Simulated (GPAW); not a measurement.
A calculation with GPAW 26.7.0 of NbRh (ASE script, structure typed inline):

run.py

```python
from ase import Atoms
from ase.dft.bandgap import bandgap
from ase.io import write
from ase.units import GPa
from gpaw import GPAW, PW

atoms = Atoms(['Rh', 'Nb'],
              cell=[[2.842, 0.0, 0.0],
                    [0.0, 2.842, 0.0],
                    [0.0, 0.0, 3.809]],
              scaled_positions=[[0.5, 0.5, 0.5],
                                [0.0, 0.0, 0.0]],
              pbc=True)

calc = GPAW(mode=PW(600),
            xc='PBE',
            kpts={'size': (9, 9, 7), 'gamma': True},
            occupations={'name': 'fermi-dirac', 'width': 0.05},
            nbands=27,
            convergence={'density': 1e-05, 'energy': 1e-05},
            maxiter=150,
            txt='gpaw.txt')
atoms.calc = calc
energy = atoms.get_potential_energy()
forces = atoms.get_forces()
stress = atoms.get_stress()
calc.write('gs.gpw')
write('result.traj', atoms)
print(f'Energy: {energy:.6f} eV')
print('Forces (eV/A):')
print(forces.round(4))
print('Stress (GPa):', (stress / GPa).round(3))
print('Fermi level:', round(calc.get_fermi_level(), 4), 'eV')
print(f'Gap: {bandgap(calc)[0]:.4f} eV, direct: {bandgap(calc, direct=True)[0]:.4f} eV')
```

Potentials or basis: GPAW PAW data sets (gpaw-data 1.2.1), pw.

Command:

```console
$ OMP_NUM_THREADS=1 python run.py
```

Task: Write the same calculation in another form: cli, structure from a P1 CIF.

Result: As run:

NbRh.cif

```cif
data_NbRh
_cell_length_a 2.84200000
_cell_length_b 2.84200000
_cell_length_c 3.80900000
_cell_angle_alpha 90.00000000
_cell_angle_beta 90.00000000
_cell_angle_gamma 90.00000000
_space_group_name_H-M_alt 'P1'
_space_group_name_Hall 'P 1'
_space_group_IT_number 1
loop_
_space_group_symop_operation_xyz
'x,y,z'
loop_
_atom_site_label
_atom_site_type_symbol
_atom_site_symmetry_multiplicity
_atom_site_Wyckoff_symbol
_atom_site_fract_x
_atom_site_fract_y
_atom_site_fract_z
_atom_site_occupancy
Rh1 Rh 1 a 0.5000000000 0.5000000000 0.5000000000 1
Nb1 Nb 1 a 0.0000000000 0.0000000000 0.0000000000 1
```

Potentials or basis: GPAW PAW data sets (gpaw-data 1.2.1), pw.

Launch:

```console
$ OMP_NUM_THREADS=1 gpaw run NbRh.cif -p 'mode=PW(600),xc=PBE,kpts={size:(9,9,7),gamma:True},occupations={name:fermi-dirac,width:0.05},nbands=27,convergence={density:1e-05,energy:1e-05},maxiter=150,txt=gpaw.txt' --properties efs -w gs.gpw
```

Both were run:

|  | ASE script, structure typed inline | cli, structure from a P1 CIF |
| --- | --- | --- |
| Pressure | 7.3 GPa | 7.3 GPa |
| Band gap on the k mesh | none (metal or under the smearing width) | none (metal or under the smearing width) |

Keys that steer only the numerical path or the files written may differ.

Time and hardware: two timed runs behind this (PBE single point; inputs of 2 atoms) needed 31 s of wall time each, on one thread of Arm Neoverse V2. The hosts were shared with other jobs.
